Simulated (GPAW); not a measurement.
# ZrPbO3 (Pm-3m) in GPAW: a series of runs, part 2 of 2

GPAW 26.7.0. Earlier steps stand in the parts before.

## 4. Equation of state, r2SCAN

Contents of run.py:

```python
from ase import Atoms
from ase.eos import EquationOfState
from ase.io import Trajectory
from ase.units import GPa
from gpaw import GPAW, PW

atoms = Atoms(['Pb', 'Zr', 'O', 'O', 'O'],
              cell=[[4.208933, 0.0, 0.0],
                    [0.0, 4.208933, 0.0],
                    [0.0, 0.0, 4.208933]],
              scaled_positions=[[0.5, 0.5, 0.5],
                                [0.0, 0.0, 0.0],
                                [0.0, 0.5, 0.0],
                                [0.0, 0.0, 0.5],
                                [0.5, 0.0, 0.0]],
              pbc=True)

traj = Trajectory('eos.traj', 'w')
volumes, energies = [], []
for x in [0.94, 0.96, 0.98, 1.0, 1.02, 1.04, 1.06]:
    a = atoms.copy()
    a.set_cell(atoms.cell * x**(1 / 3), scale_atoms=True)
    calc = GPAW(mode=PW(800),
                xc='MGGA_X_R2SCAN+MGGA_C_R2SCAN',
                kpts={'size': (6, 6, 6), 'gamma': True},
                occupations={'name': 'fermi-dirac', 'width': 0.05},
                nbands=38,
                convergence={'density': 1e-05, 'energy': 1e-05},
                maxiter=150,
                txt=f'eos-{x:.2f}.txt')
    a.calc = calc
    energies.append(a.get_potential_energy(force_consistent=True))
    volumes.append(a.get_volume())
    p = -a.get_stress()[:3].mean() / GPa
    calc.write(f'eos-{x:.2f}.gpw')
    traj.write(a)
    print(f'{x:.2f} {volumes[-1]:10.4f} A^3 {energies[-1]:14.6f} eV {p:9.3f} GPa', flush=True)

v0, e0, B = EquationOfState(volumes, energies, eos='birchmurnaghan').fit()
print(f'V0 = {v0:.4f} A^3, E0 = {e0:.6f} eV, B0 = {B / GPa:.2f} GPa')
```

Potentials or basis: GPAW PAW data sets (gpaw-data 1.2.1), pw.

The run is started by

```bash
$ OMP_NUM_THREADS=1 python run.py
```

Log:

```text
__  _  _
 | _ |_)|_||  |
 |__||  | ||/\| - 26.7.0

Input parameters:
  mode=PW(ecut=800.0),
  convergence={'density': 1e-05, 'energy': 1e-05},
  kpts=MonkhorstPack(size=(6, 6, 6), gamma=True),
  maxiter=150,
  nbands=38,
  occupations=Occupations(name='fermi-dirac', width=0.05),
  xc=XC(name='MGGA_X_R2SCAN+MGGA_C_R2SCAN')

Diagonalizing LCAO Hamiltonian
Converting LCAO to pw mode
    .---------.
   /|         |
  / |         |
 *  |         |
 |  |  Pb     |
 |  .---------.
 O O         /
 |/         /
 Zr---O----*

Atoms  # Å, Bohr magnetons
|   | symbol |        x |        y |        z |    initial magnetic moments |
|---|--------|----------|----------|----------|-----------------------------|
| 0 |     Pb | 2.076024 | 2.076024 | 2.076024 | ( 0.0000,  0.0000,  0.0000) |
[... 228 lines left out ...]
|iter:   5| |  -71.247366 | -2.37 | -1.66 |
|iter:   6| |  -71.243465 | -3.34 | -2.38 |
|iter:   7| |  -71.244110 | -4.04 | -2.81 |
|iter:   8| |  -71.244105 | -5.38 | -3.45 |
|iter:   9| |  -71.244110c| -6.15 | -4.16 |
|iter:  10| |  -71.244111c| -7.04 | -4.45 |
|iter:  11| |  -71.244111c| -7.66c| -5.29c|

Converged in 11 steps
Energy contributions relative to reference atoms: (reference = -671290.591503)

Energy contributions:
  Kinetic:          53.159818
  Coulomb:         -56.730801
  Zero:              0.590447
  External:          0.000000
  Xc:              -68.263575
  Entropy:          -0.000000
  Spinorbit:         0.000000
  ----------------------------
  Free energy:     -71.244111
  Extrapolated:    -71.244111

dipole moment: (-38.480565, -38.480565, -38.480565)  # |e|*Ang

Fermi level: 7.757
Eigenvalues  # (at kpt = [0.000, 0.000, 0.000])
| band index |      eig [eV] | occ [0-2] |
|------------|---------------|-----------|
|          0 |       -42.487 |     2.000 |
|        ... |               |           |
|         14 |         3.386 |     2.000 |
|         15 |         3.386 |     2.000 |
|         16 |         4.868 |     2.000 |
|         17 |         4.868 |     2.000 |
|         18 |         4.868 |     2.000 |
|         19 |         5.463 |     2.000 |
[... 8 lines left out ...]
|         28 |        13.982 |     0.000 |
|         29 |        13.982 |     0.000 |
|        ... |               |           |
|         37 |        25.017 |     0.000 |

Gap: 2.851 eV
Transition (v -> c):
  (s=0, k=10, n=21, [0.50, 0.00, 0.00]) -> (s=0, k=10, n=22, [0.50, 0.00, 0.00])
No difference between direct/indirect transitions

Stress tensor  # eV/Ang^3
|        x |        y |        z |
|----------|----------|----------|
| 0.000348 | 0.000000 | 0.000000 |
| 0.000000 | 0.000348 | 0.000000 |
| 0.000000 | 0.000000 | 0.000348 |

# Writing to eos-0.96.gpw (mode='')
```

stdout:

```text
0.94    70.0880 A^3     -71.229333 eV     3.785 GPa
0.96    71.5793 A^3     -71.244111 eV    -0.056 GPa
0.98    73.0705 A^3     -71.228884 eV    -3.402 GPa
1.00    74.5617 A^3     -71.184094 eV    -6.401 GPa
1.02    76.0530 A^3     -71.113052 eV    -9.081 GPa
1.04    77.5442 A^3     -71.018246 eV   -11.485 GPa
1.06    79.0354 A^3     -70.902262 eV   -13.632 GPa
V0 = 71.5422 A^3, E0 = -71.244598 eV, B0 = 162.26 GPa
```

What came out:

```
Equilibrium volume : 14.31 Å³/atom (rough: see the caveat)
Bulk modulus       : 162 GPa (rough)
```

Energy against volume, from the lowest point:
| volume (Å³/atom) | energy (meV/atom) |
| --- | --- |
| 14.018 | 2.96 |
| 14.316 | 0.00 |
| 14.614 | 3.05 |
| 14.912 | 12.00 |
| 15.211 | 26.21 |
| 15.509 | 45.17 |
| 15.807 | 68.37 |

Caveat: the PAW data sets were made with another functional, which shifts forces and pressure a little. The run has no spin-orbit coupling, so splittings on Pb are missing.

## 5. Single point, TB-mBJ

Contents of run.py:

```python
from ase import Atoms
from ase.dft.bandgap import bandgap
from ase.io import write
from gpaw import GPAW, PW

atoms = Atoms(['Pb', 'Zr', 'O', 'O', 'O'],
              cell=[[4.208933, 0.0, 0.0],
                    [0.0, 4.208933, 0.0],
                    [0.0, 0.0, 4.208933]],
              scaled_positions=[[0.5, 0.5, 0.5],
                                [0.0, 0.0, 0.0],
                                [0.0, 0.5, 0.0],
                                [0.0, 0.0, 0.5],
                                [0.5, 0.0, 0.0]],
              pbc=True)

calc = GPAW(mode=PW(800),
            xc='TB09',
            kpts={'size': (6, 6, 6), 'gamma': True},
            occupations={'name': 'fermi-dirac', 'width': 0.05},
            nbands=38,
            convergence={'density': 1e-05, 'energy': 1e-05},
            eigensolver='cg',
            maxiter=150,
            txt='gpaw.txt')
atoms.calc = calc
energy = atoms.get_potential_energy()
calc.write('gs.gpw')
write('result.traj', atoms)
print('Fermi level:', round(calc.get_fermi_level(), 4), 'eV')
print(f'Gap: {bandgap(calc)[0]:.4f} eV, direct: {bandgap(calc, direct=True)[0]:.4f} eV')
```

Potentials or basis: GPAW PAW data sets for LDA (gpaw-data 1.2.1), pw.

The run is started by

```bash
$ OMP_NUM_THREADS=1 python run.py
```

Results (log left out):

```yaml
Band_gap_on_the_k_mesh: 3.49 eV, direct
```

Levels at points of the mesh, in eV from the valence-band top:
```tsv
k point	band 20	band 21	band 22	band 23	band 24	band 25
(0.00, 0.00, 0.00)	-0.65	-0.65	-0.65	4.34	4.34	4.34
(0.50, 0.00, 0.00)	-0.65	-0.65	0.00	3.49	4.39	5.71
(0.50, 0.50, 0.00)	-1.30	-1.07	-0.07	5.27	5.27	5.44
(0.50, 0.50, 0.50)	-0.09	-0.09	-0.09	6.49	6.49	6.49
```

Caveat: a model potential gives levels but no total energy; the PAW data sets were made with another functional, which shifts forces and pressure a little; spin-orbit coupling is left out, which as a rule narrows the gap of such compounds by several tenths of an eV.

## 6. Overview

| task | level | potentials or basis | cell | k mesh | cutoff (eV) | smearing | response ecut | response k mesh | response bands | kernels | coarser k mesh | gap on the mesh (eV) |
| --- | --- | --- | --- | --- | --- | --- | --- | --- | --- | --- | --- | --- |
| dielectric tensor | PBE | GPAW PAW data sets (gpaw-data 1.2.1), pw | as given | 5 × 5 × 5 | 600 | fermi-dirac 0.001 eV | 80 eV | 16 × 16 × 16 | 62 | ["RPA", "ALDA", "LR0.2"] | 11 × 11 × 11 | 2.77 |
| phonons | LDA | PAW data sets generated in the run's folder for this functional, pw | relaxed | 6 × 6 × 6 | 680 | fermi-dirac 0.05 eV | - | - | - | - | - | 2.32 |
| equation of state | r2SCAN | GPAW PAW data sets (gpaw-data 1.2.1), pw | as given | 6 × 6 × 6 | 800 | fermi-dirac 0.05 eV | - | - | - | - | - | - |
| single point | TB-mBJ | GPAW PAW data sets for LDA (gpaw-data 1.2.1), pw | as given | 6 × 6 × 6 | 800 | fermi-dirac 0.05 eV | - | - | - | - | - | 3.49 |

Alike in all rows: no spin polarisation.

Caveats: spin-orbit coupling is left out, which as a rule narrows the gap of such compounds by several tenths of an eV (some runs); the PAW data sets were made with another functional, which shifts forces and pressure a little (some runs); the long-wavelength limit can be off by several per cent where d states take part (some runs); the cutoff is short for stress and forces, so pressures can be off by a GPa or more (some runs); some modes are imaginary (some runs); the LO-TO splitting is left out (some runs).

Absolute energies hang on the potentials; compare differences alone.
